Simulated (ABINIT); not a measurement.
Runs of ABINIT 10.8.3 (patched build) on MgSe. The structure is cubic, space group Fm-3m (No. 225). The conventional cell has a = 5.451 Å, b = 5.451 Å, c = 5.451 Å, α = 90.00°, β = 90.00°, γ = 90.00°. Se (site symmetry m-3m) is surrounded by 6 Mg at 2.73 Å. Mg (site symmetry m-3m) has 6 Se at 2.73 Å as nearest neighbours. 

| task | level | potentials or basis | cutoff (eV) | fine-grid cutoff | gap on the mesh (eV) | pressure (GPa) | V0 of scaled cells (Å³/atom) | B0 (GPa) |
| --- | --- | --- | --- | --- | --- | --- | --- | --- |
| equation of state | LDA | JTH PAW LDA v2.0 | 517 | 1034.03 eV | - | - | 19.64 | 71 |
| band structure | PBEsol | JTH PAW PBE v2.0 | 517 | 1034.03 eV | (b) | -0.2 | - | - |
| equation of state | r2SCAN | JTH PAW PBE v2.0 | 626 | 1224.51 eV | - | - | 20.51 | 66 |
| band structure | LDA | JTH PAW LDA v2.0 | 517 | 1034.03 eV | 1.65 | -2.2 | - | - |
| band structure | r2SCAN | JTH PAW PBE v2.0 | 626 | 1224.51 eV | (c) | 0.8 | - | - |
| band structure | TB-mBJ | JTH PAW LDA v2.0 | 626 | 1224.51 eV | (a) | - | - | - |
| equation of state | PBEsol | JTH PAW PBE v2.0 | 517 | 1034.03 eV | - | - | 20.26 | 66 |

Alike in all rows: no spin polarisation; cell as given; k mesh 8 × 8 × 8; smearing fermi-dirac 0.05 eV.

Estimate the missing entries.

(a) 2.89; (b) 1.75; (c) 2.49.

Caveats: the PAW data sets were made with another functional, which shifts forces and pressure a little (some runs); pressures at fixed basis lie under the slope of the energies (some runs); the constant c of TB-mBJ comes from the pseudo density here, which moves gaps by up to 0.3 eV between sets of potentials (some runs).

A k mesh can miss the band edges, and the runs leave out spin-orbit coupling on Se.

Wall times with 2 atoms in the input: LDA band structure, 60 s; PBEsol band structure, 72 s; LDA equation of state, 80 s; PBEsol equation of state, 2.2 min; r2SCAN band structure, 4.9 min; r2SCAN equation of state, 6.5 min; TB-mBJ band structure, 7.2 min. They ran on one thread of Intel Xeon Platinum 8259CL (Skylake/Cascade Lake). Launch command: `abinit run.abi > log 2>&1`. This isn't a like-for-like benchmark. The hosts were shared with other jobs, which can slow a run.
